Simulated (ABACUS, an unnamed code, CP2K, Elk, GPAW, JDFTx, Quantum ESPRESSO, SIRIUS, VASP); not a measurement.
## AlRu: programs and potentials compared

```xyz
2
Lattice="2.9916 0.0000 0.0000 0.0000 2.9916 0.0000 0.0000 0.0000 2.9916" Properties=species:S:1:pos:R:3 pbc="T T T"
Ru    1.4958    1.4958    1.4958
Al    0.0000    0.0000    0.0000
```

Alike in all runs: task equation of state; functional PBE; k mesh 9 × 9 × 9; occupations fermi-dirac, width 0.05 eV; no spin polarisation; no spin-orbit coupling.

```
                                                      program and potentials  plane-wave cutoff (eV)         notes  equilibrium volume (Å³/atom)  bulk modulus (GPa)
CP2K, POTENTIAL_UZH Ru GTH-PBE-q16, Al GTH-PBE-q3; TZVP-MOLOPT-PBE-GTH basis                       -  atomic basis                         13.63               199.8
                    ABACUS, PseudoDojo NC SR 0.4.1 PBE standard, plane waves                    1143             -                         13.55               204.0
                               SIRIUS, all-electron FP-LAPW, apw+lo standard                       -             -                         13.54               201.9
                             unnamed, all-electron LAPW, scalar-relativistic                       -             -                         13.55               203.5
                                      unnamed, unnamed-code PAW (earlier soft set)                     420             -                         13.55               204.0
                                       VASP, PBE PAW files Al, Ru_pv, 520 eV                     520             -                         13.55               204.3
                                       Elk, all-electron APW+lo, large basis                       -             -                         13.55               203.6
                                   Quantum ESPRESSO, SSSP 1.3 efficiency PBE                     816             -                         13.54               204.3
                                  GPAW, GPAW PAW data sets (gpaw-data 1.2.1)                     600             -                         13.60               202.4
                                       JDFTx, PseudoDojo-SR-PBE-0.5-standard                    1143             -                         13.55               204.0
```

The equilibrium volume spans 13.54 (SIRIUS, all-electron FP-LAPW, apw+lo standard) to 13.63 Å³/atom (CP2K, POTENTIAL_UZH Ru GTH-PBE-q16, Al GTH-PBE-q3; TZVP-MOLOPT-PBE-GTH basis), with all-electron results at 13.54 to 13.55. The bulk modulus spans 199.8 (CP2K, POTENTIAL_UZH Ru GTH-PBE-q16, Al GTH-PBE-q3; TZVP-MOLOPT-PBE-GTH basis) to 204.3 GPa (VASP, PBE PAW files Al, Ru_pv, 520 eV), with all-electron results at 201.9 to 203.6. Rows in atomic bases carry the error of their basis and grid, which can be large. For a metal such a mesh isn't converged, which the comparison doesn't need.

Differences between rows come from potentials, basis sets and numerical settings, since the functional is the same but for its coding. Runs on potential files found faulty are left out.

Eight of the ten runs put the equilibrium volume of AlRu at 13.54 or 13.55 Å³/atom, so frozen cores and pseudised valence orbitals describe its bonding almost as well as an all-electron treatment. In this CsCl-type compound, cohesion and stiffness come largely from hybridisation of Ru 4d with Al 3s and 3p states.

The two outliers, CP2K and GPAW, give larger volumes and fairly soft lattices, as expected when bonds are slightly too long. The link isn't strict, however: SIRIUS has one of the smallest volumes but a lower bulk modulus than GPAW. The modulus depends on the curvature of the energy curve and so reacts more strongly to small errors than the position of its minimum. GPAW's offset probably stems from its particular data sets rather than from PAW as such, since the other two PAW runs reproduce the all-electron volume. The all-electron moduli themselves differ by more than most potential-based values exceed the upper one, so they can't rank those potentials by stiffness. Agreement between codes doesn't test PBE itself against experiment.

Run times (inputs of 2 atoms): PBE equation of state in the unnamed code (2 runs), 6.4 to 52 s each on one thread. The hosts were shared with other jobs. The unnamed code was a development build.
